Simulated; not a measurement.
# Phonon dispersion of GeF₄

Computed with an electronic-structure code, DFT PBE, scalar-relativistic, plane waves, PAW. Plane waves to 420 eV; Γ-centred k mesh 6×6×6; fixed occupations. No spin polarisation. Phonons by linear response, acoustic sum rule imposed.

Equilibrium structure at this level:
```xyz
5
Lattice="-2.9230 2.9230 2.9230 2.9230 -2.9230 2.9230 2.9230 2.9230 -2.9230" Properties=species:S:1:pos:R:3 pbc="T T T"
Ge    0.0000    0.0000    0.0000
F     0.9895    0.9895    0.9895
F    -1.9335    1.9335    1.9335
F     1.9335    1.9335   -1.9335
F     1.9335   -1.9335    1.9335
```

It was relaxed at this level from a cell as deposited in COD. The q mesh is coarse, so values between its points are rough. No dispersion correction is applied, so modes and constants that involve weak contacts between layers, chains or molecules come out too soft.

Force constants from linear response on a 2×2×2 q mesh.

Question: Is the structure dynamically stable on this mesh?

Answer: Yes, on this mesh: no mode is imaginary. Between the mesh points the interpolation dips to 12i cm⁻¹.

Question: Give the frequencies (cm⁻¹; i marks imaginary ones) at the irreducible q points, in fractions of the reciprocal vectors, the Γ row without the LO field.

Answer:
```tsv
q	star	frequencies
0.000 0.000 0.000	1	0 0 0 70 70 70 181 181 233 233 233 669 717 717 717
0.000 0.000 -0.500	6	22 34 36 43 48 61 185 188 236 238 256 670 718 726 744
-0.500 -0.500 -0.500	1	22 22 22 45 45 45 198 198 242 242 242 671 735 735 735
```

The PBE phonon run behind this took 4.5 min of wall time on one thread of Arm Neoverse V2, with a peak memory of 0.93 GiB. Command: `dft run input.yaml --threads 1 --pin off --max-ram 2560MiB --backend cpu --events-out ev --progress --plain --runs-dir out`. The host was shared, and the program was a development build.
